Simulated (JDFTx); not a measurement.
Crystal: TaRu.

```
CELL_PARAMETERS angstrom
1.65412 -2.34161 0.00000
1.65412 2.34161 0.00000
0.00000 0.00000 4.16242
ATOMIC_POSITIONS crystal
Ta 0.50000 0.50000 0.50000
Ru 0.00000 0.00000 0.00000
```

The cell comes from a database or a generator and needn't be the stable form of this composition.

* Program: JDFTx 1.7.0 (patched build)
* Task: single point
* Functional: PBEsol
* Potentials or basis: PseudoDojo-SR-PBEsol-0.4.1-standard with smoothed tails
* Cutoff: 1143 eV
* Density cutoff: 9143 eV
* k mesh: 10 × 10 × 7
* Occupations: fermi-dirac, width 0.05 eV
* Spin: no spin polarisation

On this cell: pressure -8.6 GPa; largest force under 0.003 eV/Å; band gap on the k mesh none (metal or under the smearing width).

The same run follows on a disturbed copy (atoms moved at random, drawn with an rms of 0.05 Å):

```
CELL_PARAMETERS angstrom
1.65412 -2.34161 0.00000
1.65412 2.34161 0.00000
0.00000 0.00000 4.16242
ATOMIC_POSITIONS crystal
Ta 0.50828 0.50940 0.49595
Ru 0.01043 0.97788 0.98616
```

Problem. What changes?

Solution. The energy (extrapolated to zero smearing) moves by +12.0 meV/atom; pressure -8.2 GPa; largest force 0.510 eV/Å; band gap on the k mesh none (metal or under the smearing width).

Forces in eV/Å, atoms in the order of the input:
```
Ta  -0.202 -0.285 -0.371
Ru   0.202  0.286  0.371
```

Stress tensor (GPa, compression positive):
```
-7.30 -0.09  0.22
-0.09 -9.61  0.22
 0.22  0.22 -7.60
```

Cost: of two timed runs behind this (PBEsol single point; inputs of 2 atoms), the shorter needed 4.8 min of wall time and the longer 14 min, on one thread of AMD EPYC 7R43 (Zen 3). Launch command: `jdftx -c 1 -i TaRu.in -o TaRu.out`. The hosts were shared with other jobs, which can slow a run.
